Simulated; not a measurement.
## Defect calculation, host Si

Level of theory: DFT PBE, scalar-relativistic, plane waves, PAW. (420 eV cutoff, 2×2×2 k-mesh, Gaussian smearing of 0.01 eV, collinear spin in charge 0 alone)

Host crystal, relaxed:

```cif
data_structure
_symmetry_space_group_name_H-M 'P 1'
_symmetry_Int_Tables_number 1
_cell_length_a 3.8679
_cell_length_b 3.8679
_cell_length_c 3.8679
_cell_angle_alpha 60.000
_cell_angle_beta 60.000
_cell_angle_gamma 60.000
_cell_volume 40.92
loop_
_atom_site_label
_atom_site_type_symbol
_atom_site_fract_x
_atom_site_fract_y
_atom_site_fract_z
_atom_site_occupancy
Si1 Si 0.25000 0.25000 0.25000 1
Si2 Si 0.00000 0.00000 0.00000 1
```

Supercell of 16 atoms, rows in host cell vectors: 0 -2 2; 0 0 2; -2 0 2. Atoms relax at the host's cell, keeping the symmetry that the supercell leaves at the site. The cell is small, so energies carry finite-size errors of tenths of an eV. The host's Kohn–Sham gap is 0.61 eV. Atoms are taken from and returned to the elements' standard states. Charged cells are corrected for image charges with the computed static dielectric tensor (mean 13.0) and aligned with the host's potential at far atoms (alignment terms reach 0.22 eV; the program doubts the alignment in some charges, where it is up to 0.11 eV). No band-filling term is added, and the Fermi level counts from the host's valence band top.

The defect is a foreign atom on a Si site at (0.250, 0.250, 0.250) of the host cell.

```json
{"charge": "+1", "E_f at the valence band top (eV)": "1.11", "over the neutral state (eV)": "0.26", "moment (μB)": "0.00", "largest move (Å)": "0.10", "atoms near the site": "4 Si at 2.46 Å"}
{"charge": "0", "E_f at the valence band top (eV)": "0.85", "over the neutral state (eV)": "0.00", "moment (μB)": "0.25", "largest move (Å)": "0.05", "atoms near the site": "4 Si at 2.42 Å"}
{"charge": "-1", "E_f at the valence band top (eV)": "1.36", "over the neutral state (eV)": "0.51", "moment (μB)": "0.00", "largest move (Å)": "0.03", "atoms near the site": "4 Si at 2.38 Å"}
```

Among the charges computed the stable one is 0 at the valence band top, changing to -1 at 0.51 eV. In charge +1 the extra carrier would gain by moving to a band edge of the host, so it isn't bound in the gap. In charge +1, 0 the cell has partly filled bands: a level of the defect may be part filled, the carrier may sit in the host's bands, or levels may cross between the k points, so transitions that involve it are doubtful. Fractional moments come from partly filled bands of the small cell.

(1) Which element is it? Judge by the nearest distance in charge 0 and covalent radii.
A. Ti
B. Cl
C. Al
D. Zr
E. N

Answers

(1) C. The nearest neighbour is Si at 2.42 Å, and the summed covalent radii with Si are 2.32 Å for Al, 2.13 Å for Cl, 1.82 Å for N, 2.71 Å for Ti, 2.86 Å for Zr, so Al fits best. Bonds can miss such sums by a tenth of an ångström or more.

Cost: 4 runs of about 0.73 core-minutes in all, on Arm Neoverse V2 (shared hosts).